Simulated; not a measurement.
The cell is Ba₂NCl (R-3m) from a database of computed structures; cell and atoms were relaxed with r2SCAN. Space group R-3m (No. 166), trigonal; a = 4.103 Å, c = 22.870 Å in the conventional setting, 27.79 Å³ an atom. Ba has 3 N at 2.79 Å and 3 Cl at 3.33 Å; N has 6 Ba at 2.79 Å; Cl has 6 Ba at 3.33 Å.

```xyz
4
Lattice="2.0516 1.1845 7.6234 -2.0516 1.1845 7.6234 0.0000 -2.3690 7.6234" Properties=species:S:1:pos:R:3 pbc="T T T"
Ba    0.0000    0.0000    5.2840
Ba    0.0000    0.0000   17.5862
N     0.0000    0.0000   11.4351
Cl    0.0000    0.0000    0.0000
```

The questions ask for values computed with a PAW code on this geometry. No magnetic order and no zero-point or thermal motion.

Given (8×8×8 mesh): With PBE the gap is 1.07 eV and direct, at F.

Question: What does LDA give for the gap (8×8×8 mesh)?

Answer: The LDA gap is direct at F: 0.95 eV. The gap differs by -0.12 eV from PBE's.

Question: What does PBE+SOC give for the gap (8×8×8 mesh)?

Answer: With PBE+SOC the gap is 1.05 eV and direct, at F. The gap differs by -0.02 eV from PBE's.

Question: What does r2SCAN give for the gap (8×8×8 mesh)?

Answer: r2SCAN gives a direct gap of 1.26 eV at F. The gap differs by +0.19 eV from PBE's.

Question: What does G0W0@PBE with 331 empty bands, a screening cutoff of 120 eV and a 4×4×4 mesh give?

Answer: 1.82 eV (the shift on the mesh added to PBE's least gap). The quasiparticle gap on this mesh is 1.82 eV (direct at F), against 1.06 eV from PBE: +0.76 eV. Renormalisation factors Z lie between 0.70 and 0.80. The G0W0 figures hold for the stated bands, cutoff and mesh and aren't extrapolated.

Question: How strongly does the crystal screen a field with clamped ions (r2SCAN)?

Answer: The clamped-ion dielectric constant comes out as 4.9 along x and y, 4.2 along z. Born charges, averaged over directions: Ba +2.48, N -3.35, Cl -1.60 e. The program warns that the response isn't settled on this k mesh.

Question: Relaxed again with PBEsol, is the cell stable at the zone centre, and where do its optical modes lie?

Answer: The zone-centre optical frequencies run from 66 to 359 cm⁻¹, none imaginary (the rest of the zone wasn't tested). With the long-range field the highest mode reaches 409 cm⁻¹.

Question: How do the levels compare, in gap and in cost?

Answer: Taking G0W0@PBE (331 empty bands, 120 eV, 4×4×4), 1.82 eV, as the yardstick (a computed one, not at the basis limit), r2SCAN comes nearest, -0.56 eV off; G0W0 itself took about 24 times r2SCAN's cost. The others: PBE -0.75, LDA -0.87 eV. The yardstick's own error is a tenth of an eV or more. For gaps to 0.1 eV, spin-orbit coupling (up to 0.01 eV here) can be left out. Among these functionals the gap stays direct.

Only the levels marked +SOC include spin-orbit coupling.

Time and hardware: 10 timed runs behind this took 4.5 s to 4.9 min of wall time each (median 23 s), on 2 threads of Arm Neoverse V2. Of these: LDA single point (4 atoms), 4.5 s; PBE band structure (4 atoms), 5.6 s; PBE relaxation (4 atoms), 11 s; r2SCAN single point (4 atoms), 12 s; r2SCAN relaxation (4 atoms), 34 s; PBEsol phonon run, 2.6 min. Launch command: `dft run input.yaml --threads 2 --pin off --max-ram 2211MiB --backend cpu --events-out ev --progress --plain --runs-dir out`. The times give a sense of scale, and aren't a controlled comparison. The hosts were shared, so the times are rough. The program was a development build.
